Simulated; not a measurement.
The system is LaSb.

```
La Sb
1.0
     0.00000    3.24500    3.24500
     3.24500    0.00000    3.24500
     3.24500    3.24500    0.00000
La Sb
1 1
Direct
  0.00000 0.00000 0.00000
  0.50000 0.50000 0.50000
```

Base run:

| Quantity | Value |
| --- | --- |
| Program | unnamed code |
| Functional | r2SCAN |
| Potentials or basis | all-electron LAPW, scalar-relativistic |
| Cutoff | 163 eV (chosen from the basis error) |
| Basis error allowed | 0.001 eV/atom |
| k mesh | 7 × 7 × 7 |
| Occupations | fermi-dirac, width 0.05 eV |
| Spin | no spin polarisation |

Its results: pressure 2.0 GPa.

Problem. The run is repeated on the same cell with these changes: functional from r2SCAN to LDA. What comes out?

Solution. Pressure -2.3 GPa.

Of two timed runs behind this (inputs of 2 atoms), the shorter needed 2.6 s of wall time and the longer 4.6 s, on 2 threads of AMD EPYC 7R43 (Zen 3) or AMD EPYC 9R45 (Zen 5). The hosts were shared with other jobs. The program was a development build.
